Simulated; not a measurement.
## VO2: energy along a strain

VO2, Pnma, a = 9.408 Å, b = 2.849 Å, c = 4.882 Å. This isn't the usual stable structure of the compound. The program: PBE, PAW, 420 eV, Γ-centred 4×14×8 mesh on 12 atoms, Gaussian smearing 0.15 eV; collinear spin, largest moment 0.8 μB. Cell vectors (Å): 9.408 0.000 0.000; 0.000 2.849 0.000; 0.000 0.000 4.882. The cell is strained by x per cent times the pattern (0 0 1 0 0 0) in the order xx yy zz yz xz xy (engineering shears), with fractional coordinates held. y is the free energy over the start, V0 = 10.905 Å³/atom.

| x (%) | y (meV/atom) |
| --- | --- |
| -6.00 | 36.82 |
| -3.00 | 8.90 |
| 0.00 | 0.00 |
| 1.50 | 2.08 |
| 4.50 | 18.06 |
| 6.00 | ? |

Q: Fit y = c2 x² + c3 x³ to the other rows, get the stiffness along the pattern, and predict the missing energy.

A: Least squares on the rows shown. y = 0.94811 x² − 0.012469 x³. The clamped-ion stiffness p·C·p = 2 × 9.481 eV × 160.2 / 10.905 Å³ = 279 GPa, which is C33 in these axes. At x = 6.00 the fit asked for gives 31.44 meV/atom. The run gave 31.54 meV/atom, so the fit is 0.10 meV/atom too low, a small miss on the scale of the series.

Moments started parallel, and an antiferromagnetic order may lie lower.

Cost: 6 runs of about 37 core-minutes in all, on Intel Xeon Processor @ 2.50GHz (Skylake/Cascade Lake) (shared hosts).